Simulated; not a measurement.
# Relativity in ThS

```yaml
crystal:
  lattice:
    - [0.00000, 2.84100, 2.84100]
    - [2.84100, 0.00000, 2.84100]
    - [2.84100, 2.84100, 0.00000]
  atoms:
    - { symbol: Th, position: [0.00000, 0.00000, 0.00000] }
    - { symbol: S, position: [0.50000, 0.50000, 0.50000] }
```

Atoms are numbered in the order listed.

The cell is COD entry 9008744, as deposited and not checked against the literature; nothing was relaxed.

One fixed cell is solved with PBE by LAPW (all electrons) under different relativistic treatments. Pressure is positive in compression.

The runs use a Γ-centred 7×7×7 k mesh, Fermi–Dirac smearing of 0.03 eV, basis error target 1 meV/atom, no spin polarisation.

```
                                             setting  P (GPa)
                                 scalar-relativistic     2.11
                                    non-relativistic        ?
                            with spin–orbit coupling     1.90
scalar-relativistic, inner shells corrected to Dirac        ?
```

Q: What belongs in the row "non-relativistic", column "P (GPa)"?

A: 11.83.

Q: What belongs in the row "scalar-relativistic, inner shells corrected to Dirac", column "P (GPa)"?

A: 2.16.

Time and hardware: 4 timed runs behind this (inputs of 2 atoms) took 5.5 to 75 s of wall time each, on one thread (processor not recorded). The program was a development build.
